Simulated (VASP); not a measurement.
# ZrB (Fm-3m) in VASP: notebook

Runs on ZrB. Level: PBE. Tasks: single point, relaxation of cell and atoms.

All numbers are computed with VASP 6.6.1; they aren't measurements. Logs are shortened: lines on timing, memory, paths and dates and some standing lists are left out, and cuts for length are marked.

## (1) The structure

The structure is cubic, space group Fm-3m (No. 225). The conventional cell has a = 4.650 Å, b = 4.650 Å, c = 4.650 Å, α = 90.00°, β = 90.00°, γ = 90.00°. Zr (site symmetry m-3m) is surrounded by 6 B at 2.33 Å. Around B (site symmetry m-3m) lie 6 Zr at 2.33 Å.

## (2) Single point, PBE

Contents of INCAR:

```
PREC = Accurate
ENCUT = 520
EDIFF = 1E-7
ISMEAR = 0
SIGMA = 0.1
LREAL = F
LASPH = T
NELM = 100
ALGO = Normal
ISIF = 2
LWAVE = F
LCHARG = F
GGA = PE
NBANDS = 14
```

Contents of KPOINTS:

```
regular mesh
0
Gamma
  6 6 6
```

Contents of POSCAR:

```
ZrB
1.0
    0.0000000000      2.3250000000      2.3250000000
    2.3250000000      0.0000000000      2.3250000000
    2.3250000000      2.3250000000      0.0000000000
Zr B
1 1
Direct
    0.0000000000      0.0000000000      0.0000000000
    0.5000000000      0.5000000000      0.5000000000
```

Potentials or basis: VASP PAW PBE potentials, release 64 (Zr_sv, B).

Run with:

```console
cat potpaw_PBE.64/Zr_sv/POTCAR potpaw_PBE.64/B/POTCAR > POTCAR
mpirun -np 1 vasp_std > vasp.out
```

OUTCAR:

```text
PREC = Accurate
   ENCUT = 520
   EDIFF = 1E-7
   ISMEAR = 0
   LREAL = F
   LASPH = T
   NELM = 100
   ISIF = 2
   GGA = PE

 ion  position               nearest neighbor table
   1  0.000  0.000  0.000-   2 2.33   2 2.33   2 2.33   2 2.33   2 2.33   2 2.33
   2  0.500  0.500  0.500-   1 2.33   1 2.33   1 2.33   1 2.33   1 2.33   1 2.33

  LATTYP: Found a face centered cubic cell.
 ALAT       =     4.6500000000

  Lattice vectors:

 A1 = (   0.0000000000,   2.3250000000,   2.3250000000)
 A2 = (   2.3250000000,   0.0000000000,   2.3250000000)
 A3 = (   2.3250000000,   2.3250000000,   0.0000000000)

Analysis of symmetry for initial positions (statically):
=====================================================================
 Subroutine PRICEL returns:
 Original cell was already a primitive cell.

 Routine SETGRP: Setting up the symmetry group for a
 face centered cubic supercell.

 Subroutine GETGRP returns: Found 48 space group operations
 (whereof 48 operations were pure point group operations)
 out of a pool of 48 trial point group operations.

The static configuration has the point symmetry O_h .

Analysis of symmetry for dynamics (positions and initial velocities):
=====================================================================
 Subroutine PRICEL returns:
 Original cell was already a primitive cell.

 Routine SETGRP: Setting up the symmetry group for a
 face centered cubic supercell.

 Subroutine GETGRP returns: Found 48 space group operations
 (whereof 48 operations were pure point group operations)
 out of a pool of 48 trial point group operations.

The dynamic configuration has the point symmetry O_h .

 Subroutine INISYM returns: Found 48 space group operations
 (whereof 48 operations are pure point group operations),
 and found     1 'primitive' translations

----------------------------------------------------------------------------------------

                                     Primitive cell

  volume of cell :      25.1362

  direct lattice vectors                    reciprocal lattice vectors
     0.000000000  2.325000000  2.325000000    -0.215053763  0.215053763  0.215053763
     2.325000000  0.000000000  2.325000000     0.215053763 -0.215053763  0.215053763
     2.325000000  2.325000000  0.000000000     0.215053763  0.215053763 -0.215053763

  length of vectors
     3.288046533  3.288046533  3.288046533     0.372484045  0.372484045  0.372484045

  position of ions in fractional coordinates (direct lattice)
     0.000000000  0.000000000  0.000000000
     0.500000000  0.500000000  0.500000000

  ion indices of the primitive-cell ions
   primitive index   ion index
                 1           1
                 2           2

----------------------------------------------------------------------------------------

 KPOINTS: regular mesh

Automatic generation of k-mesh.
 Grid dimensions read from file:
 generate k-points for:    6    6    6

 Generating k-lattice:

  Cartesian coordinates                     Fractional coordinates (reciprocal lattice)
    -0.035842294  0.035842294  0.035842294     0.166666667  0.000000000  0.000000000
     0.035842294 -0.035842294  0.035842294     0.000000000  0.166666667  0.000000000
     0.035842294  0.035842294 -0.035842294     0.000000000  0.000000000  0.166666667

  Length of vectors
     0.062080674  0.062080674  0.062080674

  Shift w.r.t. Gamma in fractional coordinates (k-lattice)
     0.000000000  0.000000000  0.000000000

 Subroutine IBZKPT returns following result:
 ===========================================

 Found     16 irreducible k-points:

 Following reciprocal coordinates:
            Coordinates               Weight
  0.000000  0.000000  0.000000      1.000000
  0.166667  0.000000  0.000000      8.000000
  0.333333  0.000000  0.000000      8.000000
  0.500000  0.000000  0.000000      4.000000
  0.166667  0.166667  0.000000      6.000000
  0.333333  0.166667  0.000000     24.000000
[... 8 lines left out ...]
 -0.333333  0.333333  0.166667     24.000000
 -0.333333  0.500000  0.166667     12.000000
   k-points           NKPTS =     16   k-points in BZ     NKDIM =     16   number of bands    NBANDS=     14
   number of dos      NEDOS =    301   number of ions     NIONS =      2
   total plane-waves  NPLWV =  13824
   dimension x,y,z NGX =    24 NGY =   24 NGZ =   24
   dimension x,y,z NGXF=    48 NGYF=   48 NGZF=   48
   ions per type =               1   1
   NGX,Y,Z   is equivalent  to a cutoff of  12.13, 12.13, 12.13 a.u.
   NGXF,Y,Z  is equivalent  to a cutoff of  24.27, 24.27, 24.27 a.u.
 SYSTEM =  unknown system
   PREC   = accura    normal or accurate (medium, high low for compatibility)
   ISTART =      0    job   : 0-new  1-cont  2-samecut
   ICHARG =      2    charge: 1-file 2-atom 10-const
   ISPIN  =      1    spin polarized calculation?
   LNONCOLLINEAR =      F non collinear calculations
   LSORBIT =      F    spin-orbit coupling
   LASPH  =      T    aspherical Exc in radial PAW
   ENCUT  =  520.0 eV  38.22 Ry    6.18 a.u.   6.11  6.11  6.11*2*pi/ulx,y,z
   NELM   =    100;   NELMIN=  2; NELMDL= -5     # of ELM steps
   EDIFF  = 0.1E-06   stopping-criterion for ELM
   LREAL  =      F    real-space projection
   EDIFFG = 0.1E-05   stopping-criterion for IOM
   NSW    =      0    number of steps for IOM
   IBRION =     -1    ionic relax: 0-MD 1-quasi-New 2-CG
   NFREE  =      0    steps in history (QN), initial steepest desc. (CG)
   ISIF   =      2    stress and relaxation
   ISYM   =      2    0-nonsym 1-usesym 2-fastsym
   POTIM  = 0.5000    time-step for ionic-motion
   TEBEG  =    0.0;   TEEND  =   0.0 temperature during run
   PSTRESS=    0.0 pullay stress
   NELECT =      15.0000    total number of electrons
   NUPDOWN=      -1.0000    fix difference up-down
   EMIN   =  10.00;   EMAX   =-10.00  energy-range for DOS
   EFERMI =   0.00;   METHOD = LEGACY
   ISMEAR =     0;   SIGMA  =   0.10  broadening in eV -4-tet -1-fermi 0-gaus
   EFERMI_NEDOS =   21; number of points for ismear=-14 and -15
   IALGO  =     38    algorithm
   IMIX   =      4    mixing-type and parameters
     AMIX     =   0.40;   BMIX     =  1.00
     AMIX_MAG =   1.60;   BMIX_MAG =  1.00
  volume/ion in A,a.u.               =      12.57        84.81
  Fermi-wavevector in a.u.,A,eV,Ry     =   1.378285  2.604581 25.846565  1.899669
  Thomas-Fermi vector in A             =   2.503360
   LORBIT       =      0    0 simple, 1 ext, 2 COOP (PROOUT), +10 PAW based schemes
   GGA     = PE    functional components
   LHFCALC =     F    Hartree Fock is set to
   AEXX    =    0.0000 exact exchange contribution
   IVDW    =     0    specifies the selected vdW correction
   LEPSILON=     F    determine dielectric tensor
   LRPA    =     F    only Hartree local field effects (RPA)
 non-spin polarized calculation
 Gauss-broadening in eV      SIGMA  =   0.10
  energy-cutoff  :      520.00
  volume of cell :       25.14
 maximum number of plane-waves:       700
   NGX = 13   NGY = 13   NGZ = 13

 number of electron      15.0000000 magnetization

 Free energy of the ion-electron system (eV)
  ---------------------------------------------------
  ext. energy  EPLUGINS =         0.00000000
  ---------------------------------------------------
  free energy    TOTEN  =       -15.59507269 eV

  energy without entropy =      -15.58570293  energy(sigma->0) =      -15.59038781

 E-fermi :   8.8382     XC(G=0): -12.2216

 val. band max:        8.8134493516   @ k =   0.5000   0.3333   0.1667
 cond. band min:       9.2838099711   @ k =   0.1667   0.0000   0.0000
 fundamental gap:      0.4703606194
 Fermi energy:         8.8382034108

 k-point     1 :       0.0000    0.0000    0.0000
  band No.  band energies     occupation
      1     -37.7629      2.00000
      2     -15.5028      2.00000
      3     -15.5028      2.00000
      4     -15.5028      2.00000
      5       0.6884      2.00000
      6      10.9407      0.00000
      7      10.9407      0.00000
      8      10.9407      0.00000
      9      12.7176      0.00000
     10      12.7176      0.00000
     11      12.8368      0.00000
     12      12.8368      0.00000
     13      12.8368      0.00000
     14      20.1606      0.00000

 k-point     2 :       0.1667    0.0000    0.0000
  band No.  band energies     occupation
      1     -37.7332      2.00000
      2     -15.7562      2.00000
      3     -15.5265      2.00000
      4     -15.5265      2.00000
      5       1.4163      2.00000
      6       9.2838      0.00000
      7       9.8281      0.00000
      8       9.8281      0.00000
      9      11.8736      0.00000
     10      11.8736      0.00000
     11      13.5287      0.00000
     12      16.2619      0.00000
     13      16.2619      0.00000
     14      21.8015      0.00000

 k-point     3 :       0.3333    0.0000    0.0000
  band No.  band energies     occupation
      1     -37.6730      2.00000
      2     -16.2321      2.00000
      3     -15.5733      2.00000
      4     -15.5733      2.00000
      5       3.1482      2.00000
      6       7.0817      2.00000
      7       8.1782      2.00000
      8       8.1782      2.00000
      9      13.5242      0.00000
     10      13.5242      0.00000
     11      14.5140      0.00000
     12      20.0718      0.00000
     13      20.0718      0.00000
     14      20.4858      0.00000
[... 188 lines left out ...]
 k-point    15 :      -0.3333    0.3333    0.1667
  band No.  band energies     occupation
      1     -37.6123      2.00000
      2     -16.2314      2.00000
      3     -15.9806      2.00000
      4     -15.7438      2.00000
      5       3.8706      2.00000
      6       6.6910      2.00000
      7       8.0941      2.00000
      8       8.5184      1.99999
      9      13.9144      0.00000
     10      14.0885      0.00000
     11      15.9952      0.00000
     12      18.8230      0.00000
     13      19.5880      0.00000
     14      22.3746      0.00000

 k-point    16 :      -0.3333    0.5000    0.1667
  band No.  band energies     occupation
      1     -37.6021      2.00000
      2     -16.2331      2.00000
      3     -15.9700      2.00000
      4     -15.8431      2.00000
      5       3.2064      2.00000
      6       7.8911      2.00000
      7       8.3239      2.00000
      8       8.7753      1.62656
      9      12.9514      0.00000
     10      15.3021      0.00000
     11      15.9600      0.00000
     12      16.8486      0.00000
     13      19.3371      0.00000
     14      24.0200      0.00000

------------------------ aborting loop because EDIFF is reached ----------------------------------------

  FORCE on cell =-STRESS in cart. coord.  units (eV):
  Direction    XX          YY          ZZ          XY          YZ          ZX
  --------------------------------------------------------------------------------------
  -------------------------------------------------------------------------------------
  Total        5.5008151      5.5008151      5.5008151      0.0000000      0.0000000      0.0000000
  in kB      350.6216737    350.6216737    350.6216737      0.0000000      0.0000000      0.0000000
  external PRESSURE =     350.6216737 kB  Pullay stress =       0.0000000 kB

 VOLUME and BASIS-vectors are now :
 -----------------------------------------------------------------------------
  energy-cutoff  :      520.00
  volume of cell :       25.14
      direct lattice vectors                 reciprocal lattice vectors
     0.000000000  2.325000000  2.325000000    -0.215053763  0.215053763  0.215053763
     2.325000000  0.000000000  2.325000000     0.215053763 -0.215053763  0.215053763
     2.325000000  2.325000000  0.000000000     0.215053763  0.215053763 -0.215053763

 POSITION                                       TOTAL-FORCE (eV/Angst)
 -----------------------------------------------------------------------------------
      0.00000      0.00000      0.00000        -0.000000      0.000000      0.000000
      2.32500      2.32500      2.32500         0.000000      0.000000     -0.000000
 -----------------------------------------------------------------------------------
    total drift:                                0.000000     -0.000000     -0.000000

  FREE ENERGIE OF THE ION-ELECTRON SYSTEM (eV)
  ---------------------------------------------------
  free  energy   TOTEN  =       -15.5950726936 eV

  energy  without entropy=      -15.5857029300  energy(sigma->0) =      -15.59038781
```

Wall time 4.9 s (1 thread of Intel Xeon 6975P-C (Granite Rapids), shared host); peak memory 0.14 GiB.

Results:

| Quantity | Value |
| --- | --- |
| Free energy | -15.5951 eV |
| Pressure | 35.1 GPa |
| Band gap on the k mesh | none (metal or under the smearing width) |

Levels at points of the mesh, in eV from the Fermi level:
| k point | band 4 | band 5 | band 6 | band 7 | band 8 | band 9 | band 10 | band 11 | band 12 | band 13 |
| --- | --- | --- | --- | --- | --- | --- | --- | --- | --- | --- |
| (0.00, 0.00, 0.00) | -24.34 | -8.15 | 2.10 | 2.10 | 2.10 | 3.88 | 3.88 | 4.00 | 4.00 | 4.00 |
| (0.50, 0.00, 0.00) | -24.43 | -4.01 | -3.43 | -1.23 | -1.23 | 5.95 | 5.95 | 7.55 | 8.44 | 13.57 |
| (0.50, 0.50, 0.00) | -24.67 | -6.32 | -0.94 | -0.12 | 2.73 | 2.73 | 5.65 | 7.11 | 7.11 | 10.85 |

Caveat: the k mesh is coarse (spacing up to 0.39 Å⁻¹), so the values aren't converged; the pressure on the cell as given is tens of GPa.

## (3) Single point, PBE

This run uses another cell than the first one, of 14.74 Å³/atom, 1.173 times its volume.

Contents of INCAR:

```
PREC = Accurate ; ENCUT = 520
EDIFF = 1E-6 ; ISMEAR = 0
SIGMA = 0.1 ; LREAL = False
LASPH = True ; NELM = 100
ALGO = Normal ; ISIF = 2
LWAVE = False ; LCHARG = False
GGA = PE ; NBANDS = 14
```

Contents of KPOINTS:

```
Automatic mesh
0
Gamma
  14 14 14
```

Contents of POSCAR:

```
ZrB
1.0
    0.0000000000      2.4520505251      2.4520505251
    2.4520505251      0.0000000000      2.4520505251
    2.4520505251      2.4520505251      0.0000000000
Zr B
1 1
Direct
    0.0000000000      0.0000000000      0.0000000000
    0.5000000000      0.5000000000      0.5000000000
```

Potentials or basis: VASP PAW PBE potentials, release 64 (Zr_sv, B).

Run with:

```console
cat potpaw_PBE.64/Zr_sv/POTCAR potpaw_PBE.64/B/POTCAR > POTCAR
mpirun -np 1 vasp_std > vasp.out
```

Run time: 38 s. Hardware: 1 thread of Intel Xeon Platinum 8488C (Sapphire Rapids), shared host; peak memory 0.18 GiB.

The run converged. Its results:

| Quantity | Value |
| --- | --- |
| Free energy | -16.0062 eV |
| Pressure | 0.1 GPa |
| Band gap on the k mesh | none (metal or under the smearing width) |

Levels at points of the mesh, in eV from the Fermi level:
| k point | band 4 | band 5 | band 6 | band 7 | band 8 | band 9 | band 10 | band 11 | band 12 | band 13 |
| --- | --- | --- | --- | --- | --- | --- | --- | --- | --- | --- |
| (0.00, 0.00, 0.00) | -25.31 | -8.04 | 1.74 | 1.74 | 1.74 | 3.13 | 3.13 | 3.42 | 3.42 | 3.42 |
| (0.50, 0.00, 0.00) | -25.37 | -4.19 | -3.80 | -1.16 | -1.16 | 4.81 | 4.81 | 6.08 | 7.49 | 11.28 |
| (0.50, 0.50, 0.00) | -25.50 | -6.10 | -0.79 | -0.77 | 2.04 | 2.04 | 4.55 | 5.72 | 5.72 | 8.57 |

## (4) Relaxation of cell and atoms, PBE

This run uses another cell than the first one, of 14.73 Å³/atom, 1.172 times its volume.

Contents of INCAR:

```
ALGO = Fast
EDIFF = 1E-6
EDIFFG = -0.005
ENCUT = 600
GGA = PE
IBRION = 2
ISIF = 3
ISMEAR = 0
LASPH = True
LCHARG = False
LREAL = False
LWAVE = False
NELM = 100
NSW = 100
PREC = Accurate
SIGMA = 0.1
```

Contents of KPOINTS:

```
k-points
0
Gamma
  14 14 14
```

Contents of POSCAR:

```
ZrB
1.0
    0.0000000000      2.4515843377      2.4515843377
    2.4515843377      0.0000000000      2.4515843377
    2.4515843377      2.4515843377      0.0000000000
Zr B
1 1
Direct
    0.0000000000      0.0000000000      0.0000000000
    0.5000000000      0.5000000000      0.5000000000
```

Run with:

```console
cat potpaw_PBE.64/Zr_sv/POTCAR potpaw_PBE.64/B/POTCAR > POTCAR
mpirun -np 1 vasp_std > vasp.out
```

It took 76 s on 1 thread of Intel Xeon Platinum 8488C (Sapphire Rapids), shared host; peak memory 0.19 GiB.

The run converged. Its results:

| Item | Value |
| --- | --- |
| Free energy | -16.0068 eV |
| Relaxed volume | 14.76 Å³/atom |
| Relaxed cell | a = 3.469 Å, b = 3.469 Å, c = 3.469 Å, α = 60.00°, β = 60.00°, γ = 60.00° |
| Space group after relaxing (to 0.05 Å) | Fm-3m (No. 225) |
| Energy gained by relaxing | 0.0 meV/atom |
| Ionic steps | 3 |
| Pressure after relaxing | 0.0 GPa |
| Band gap on the k mesh | none (metal or under the smearing width) |

Final structure:
```
CELL_PARAMETERS angstrom
0.00000 2.45272 2.45272
2.45272 0.00000 2.45272
2.45272 2.45272 0.00000
ATOMIC_POSITIONS crystal
Zr 0.00000 0.00000 0.00000
B 0.50000 0.50000 0.50000
```

Levels at points of the mesh, in eV from the Fermi level:
```tsv
k point	band 6	band 7	band 8	band 9	band 10	band 11
(0.00, 0.00, 0.00)	1.74	1.74	1.74	3.13	3.42	3.42
(0.50, 0.00, 0.00)	-3.80	-1.16	-1.16	4.80	4.80	6.07
(0.50, 0.50, 0.00)	-0.80	-0.77	2.04	2.04	4.54	5.71
```

## (5) Summary

```csv
task,cell,k mesh,cutoff (eV),mesh quality,gap on the mesh (eV),pressure (GPa)
single point,"Fm-3m, 12.57 Å³/atom",6 × 6 × 6,520,coarse,none,35.1
single point,"Fm-3m, 14.74 Å³/atom",14 × 14 × 14,520,not flagged,none,0.1
relaxation of cell and atoms,relaxed,14 × 14 × 14,600,not flagged,none,0.0
```

Alike in all rows: level PBE; potentials or basis VASP PAW PBE potentials, release 64 (Zr_sv, B); no spin polarisation; smearing gaussian 0.1 eV.

Caveats: some runs use coarse meshes; the pressure on the cell as given is tens of GPa (some runs).

Absolute energies hang on the potentials; compare differences alone.
